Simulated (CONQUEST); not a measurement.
## HgTe (Coloradoite) under changes of volume

One of the cells (33.215 Å³/atom); the others are scaled copies at fixed shape and fractional positions:

```
CELL_PARAMETERS angstrom
4.54599 0.00000 0.00000
0.00000 4.54599 0.00000
0.00000 0.00000 6.42900
ATOMIC_POSITIONS crystal
Hg 0.00000 0.00000 0.00000
Hg 0.50000 0.50000 0.50000
Te 0.00000 0.50000 0.25000
Te 0.50000 0.00000 0.75000
```

```yaml
Program: CONQUEST 1.3
Functional: LDA
Potentials_or_basis: PseudoDojo NC LDA, DZP, grid of 48 × 48 × 60 points
k_mesh: 6 × 6 × 4
Occupations: fermi-dirac, width 0.05 eV
Spin: no spin polarisation
```

```csv
volume (Å³/atom),energy over the lowest point (meV/atom),pressure (GPa)
31.223,41.61,5.1
31.887,23.51,3.6
32.551,10.94,2.4
33.215,3.37,1.3
33.880,0.00,0.3
34.544,0.58,-0.6
35.208,?,?
```

What does the run at 35.208 Å³/atom give?

Energy over the lowest point 4.70 meV/atom; pressure -1.4 GPa.

Worked out: A Birch-Murnaghan fit of order 3 (a polynomial in V^(-2/3)) to the other rows has its minimum at 34.11 Å³/atom with B0 = V·E''(V) = 45 GPa and B' = 5.4. It gives 4.50 meV/atom at 35.208 Å³/atom, against the run's 4.70, and -dE/dV = -1.3 GPa, against -1.4.

Energies are extrapolated to zero smearing.

Caveats: the basis of atomic orbitals isn't converged, which shifts pressures, moduli and gaps; the run breaks the cell's symmetry a little (some runs).

Run times: 7 timed runs behind this (LDA equation of state) needed 30 to 33 s of wall time each (median 32 s), on one thread of Intel Xeon 6975P-C (Granite Rapids). Launch command: `Conquest`. The hosts were shared with other jobs, which can slow a run.
